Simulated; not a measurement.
**Relativity in ScPt**

```xyz
2
Lattice="3.2894 0.0000 0.0000 0.0000 3.2894 0.0000 0.0000 0.0000 3.2894" Properties=species:S:1:pos:R:3 pbc="T T T"
Sc    1.6447    1.6447    1.6447
Pt    0.0000    0.0000    0.0000
```

Atoms are numbered in the order listed.

Structure from Materials Project entry mp-892 (possibly hypothetical), not relaxed further.

Spin polarisation is left out, and whether a magnetic state lies lower isn't shown here.

One fixed cell is solved with PBE by full-potential LAPW under different relativistic treatments. Pressure is positive in compression.

The runs use a Γ-centred 12×12×12 k mesh, Fermi–Dirac smearing of 0.08 eV, basis error target 1 meV/atom, no spin polarisation.

| setting | P (GPa) | lowest level at Γ above −25 eV, from the valence-band top or, without a gap, the Fermi level (eV) |
| --- | --- | --- |
| scalar-relativistic | ? | -7.98 |
| non-relativistic | 14.82 | ? |
| with spin–orbit coupling | 1.62 | -7.96 |

(1) What belongs in the row "non-relativistic", column "lowest level at Γ above −25 eV, from the valence-band top or, without a gap, the Fermi level (eV)"?

(2) What belongs in the row "scalar-relativistic", column "P (GPa)"?

Results:

(1) -6.73.

(2) 1.95.

Run times: 3 timed runs behind this (inputs of 2 atoms) took 23 s to 5.6 min of wall time each, on one thread of Intel Xeon 6975P-C (Granite Rapids), where recorded. Launch command: `dft run input.yaml --threads 1 --pin off --max-ram 2048MiB --backend cpu --events-out ev --progress --plain --runs-dir out`. Some hosts were shared, and the program was a development build.
